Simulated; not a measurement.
## InGaP2 under pressure

Method: DFT LDA, scalar-relativistic, plane waves, PAW. Cutoff 420 eV, 12×12×12 k-points (Γ-centred), fixed occupations. No spin polarisation. Phonons by linear response, acoustic sum rule imposed.

Equilibrium structure at this level:
```cif
data_structure
_symmetry_space_group_name_H-M 'P 1'
_symmetry_Int_Tables_number 1
_cell_length_a 6.8957
_cell_length_b 6.8957
_cell_length_c 6.8957
_cell_angle_alpha 33.406
_cell_angle_beta 33.406
_cell_angle_gamma 33.406
_cell_volume 88.51
loop_
_atom_site_label
_atom_site_type_symbol
_atom_site_fract_x
_atom_site_fract_y
_atom_site_fract_z
_atom_site_occupancy
In1 In 0.50077 0.50077 0.50077 1
Ga1 Ga 0.00002 0.00002 0.00002 1
P1 P 0.11931 0.11931 0.11931 1
P2 P 0.62990 0.62990 0.62990 1
```

The run warned that the force constants aren't converged on this k mesh, so the frequencies and all that is formed from them are rough.

The cell is relaxed again at 8 and 25 GPa. How do volume, gap and optical modes at Γ (cm⁻¹, counted from the lowest optical one; a degenerate one stands once) change?

## Answers

```tsv
	0 GPa	8 GPa	25 GPa
V/V0	1.000	0.919	0.815
gap (eV)	0.68	1.04	0.69
mode 1	63	51	28i
mode 3	198	213	233
mode 4	322	361	405
mode 6	331	364	417
mode 7	332	369	440
mode 9	360	404	475
```

Of two of the runs behind this (LDA phonon), the shorter took 5.6 min of wall time and the longer 6 min, on 2 threads of AMD EPYC 9R45 (Zen 5). Launch command: `dft run input.yaml --threads 2 --pin off --max-ram 6144MiB --backend cpu --events-out ev --progress --plain --runs-dir out`. The hosts were shared, and the program was a development build.
